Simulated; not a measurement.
Input and command of a calculation (plane waves; scalar-relativistic PAW potentials unless the input names others):

```yaml
crystal:
  lattice:
    - [5.1074683466, -4.0795316727, 0.0]
    - [5.1074683466, 4.0795316727, 0.0]
    - [0.0, 0.0, 8.2739270403]
  atoms:
    - { symbol: Si, position: [0.8207204034, 0.9254803975, 0.7243230228] }
    - { symbol: Si, position: [0.6792795966, 0.5745196025, 0.2243230228] }
    - { symbol: Si, position: [0.5745196025, 0.6792795966, 0.7756769772] }
    - { symbol: Si, position: [0.9254803975, 0.8207204034, 0.2756769772] }
    - { symbol: Si, position: [0.1792795966, 0.0745196025, 0.2756769772] }
    - { symbol: Si, position: [0.3207204034, 0.4254803975, 0.7756769772] }
    - { symbol: Si, position: [0.4254803975, 0.3207204034, 0.2243230228] }
    - { symbol: Si, position: [0.0745196025, 0.1792795966, 0.7243230228] }
    - { symbol: Si, position: [0.1495801554, 0.5942813203, 0.0582939769] }
    - { symbol: Si, position: [0.3504198446, 0.9057186797, 0.5582939769] }
    - { symbol: Si, position: [0.9057186797, 0.3504198446, 0.4417060231] }
    - { symbol: Si, position: [0.5942813203, 0.1495801554, 0.9417060231] }
    - { symbol: Si, position: [0.8504198446, 0.4057186797, 0.9417060231] }
    - { symbol: Si, position: [0.6495801554, 0.0942813203, 0.4417060231] }
    - { symbol: Si, position: [0.0942813203, 0.6495801554, 0.5582939769] }
    - { symbol: Si, position: [0.4057186797, 0.8504198446, 0.0582939769] }
    - { symbol: Os, position: [0.1885354219, 0.8114645781, 0.8177887227] }
    - { symbol: Os, position: [0.3114645781, 0.6885354219, 0.3177887227] }
    - { symbol: Os, position: [0.6885354219, 0.3114645781, 0.6822112773] }
    - { symbol: Os, position: [0.8114645781, 0.1885354219, 0.1822112773] }
    - { symbol: Os, position: [0.7152249254, 0.7152249254, 0.5] }
    - { symbol: Os, position: [0.7847750746, 0.7847750746, 0.0] }
    - { symbol: Os, position: [0.2847750746, 0.2847750746, 0.5] }
    - { symbol: Os, position: [0.2152249254, 0.2152249254, 0.0] }
basis:
  ecutwfc: 420
kpoints:
  mp_grid: { grid: [4, 4, 4] }
hamiltonian:
  xc: pbe
  hubbard: { sites: [{ species: Os, l: f, u_eff: 30.0 }] }
scf:
  occupations: { method: gaussian, width: 0.02 }
  max_iter: 80
output:
  forces: true
  eigenvalues: true
  stress: true
```

```bash
dft run input.yaml --threads 1 --pin off --max-ram 2560MiB --backend cpu --events-out ev --progress --plain --runs-dir out
```

**Question.** What is wrong with this input?

**Answer.** The program refuses it, because of a U on a shell that isn't there (hamiltonian.hubbard: not typed → {"sites": [{"species": "Os", "l": "f", "u_eff": 30.0}]}). Without that key it is accepted.

Abridged log:
```
Error: inconsistent input (hamiltonian.hubbard.sites[].l, hamiltonian.hubbard.sites[].shell): hamiltonian.hubbard: the Os pseudopotential carries no l=3 pseudo-atomic shell — pick an l its table provides
```